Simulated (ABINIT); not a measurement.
Crystal: HfPd.

```
CELL_PARAMETERS angstrom
3.30558 0.00000 0.00000
0.00000 3.30558 0.00000
0.00000 0.00000 3.30558
ATOMIC_POSITIONS crystal
Hf 0.00000 0.00000 0.00000
Pd 0.50000 0.50000 0.50000
```

The cell comes from a database or a generator and needn't be the stable form of this composition.

Program: ABINIT 10.8.3 (patched build). Alike in all runs: no spin polarisation; cell as given; smearing fermi-dirac 0.05 eV.

Question: Order these runs on this cell by their pressure, lowest first.
A. level revPBE; potentials or basis JTH PAW PBE v2.0; k mesh 8 × 8 × 8; cutoff (eV) 626; fine-grid cutoff 1224.51 eV; mesh quality not flagged
B. level LDA; potentials or basis PseudoDojo NC SR LDA v0.4.1 standard; k mesh 8 × 8 × 8; cutoff (eV) 1116; mesh quality not flagged
C. level r2SCAN; potentials or basis JTH PAW PBE v2.0; k mesh 5 × 5 × 5; cutoff (eV) 762; fine-grid cutoff 1360.57 eV; mesh quality coarse
D. level PBEsol; potentials or basis JTH PAW PBE v2.0; k mesh 6 × 6 × 6; cutoff (eV) 626; fine-grid cutoff 1224.51 eV; mesh quality not flagged

Answer: B (-9.3 GPa), D (-3.5 GPa), C (1.2 GPa), A (5.5 GPa).

Caveats: some runs use coarse meshes; the PAW data sets were made with another functional, which shifts forces and pressure a little (some runs).

Runs at the PBE level aren't shown here.

Wall time of the runs with 2 atoms in the input: PBEsol single point, 40 s; r2SCAN single point, 69 s; revPBE band structure, 98 s; LDA band structure, 2.2 min. They ran on one thread of Arm Neoverse V2. Launch command: `abinit run.abi > log 2>&1`. Each time covers all that its run computed. The hosts were shared with other jobs, which can slow a run.
